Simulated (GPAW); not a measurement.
MnPd, 2 atoms in the cell. Symmetry: P4/mmm, No. 123, tetragonal system. The conventional cell has a = 2.877 Å, b = 2.877 Å, c = 3.585 Å, α = 90.00°, β = 90.00°, γ = 90.00°. Pd (site symmetry 4/mmm) has 8 Mn at 2.71 Å and 4 Pd at 2.88 Å as nearest neighbours. Mn (site symmetry 4/mmm) has 8 Pd at 2.71 Å and 4 Mn at 2.88 Å as nearest neighbours. 

```yaml
Program: GPAW 26.7.0
Task: band structure
Functional: PBE
Potentials_or_basis: GPAW PAW data sets (gpaw-data 1.2.1)
Basis: fd
Grid_spacing: 0.16 Å
k_mesh: 6 × 6 × 5
Occupations: fermi-dirac, width 0.05 eV
Spin: collinear spin, ferromagnetic start
Starting_moments: "[0.0, 4.0] μB"
Maxiter: 150
Band_path: GXMGZRAZ,XR,MA
Band_points: 80
```

Potentials or basis: GPAW PAW data sets (gpaw-data 1.2.1), fd.

The run is started by

```sh
$ OMP_NUM_THREADS=1 python run.py
```

Hardware: 1 thread of Arm Neoverse V2, with other jobs on the host.

Q: How long does it take, and how much memory?

A: It took 15 min on 1 thread of Arm Neoverse V2, with other jobs on the host, peak memory 1.3 GiB. Counts: scf iterations 39, bands 29, k points 30.
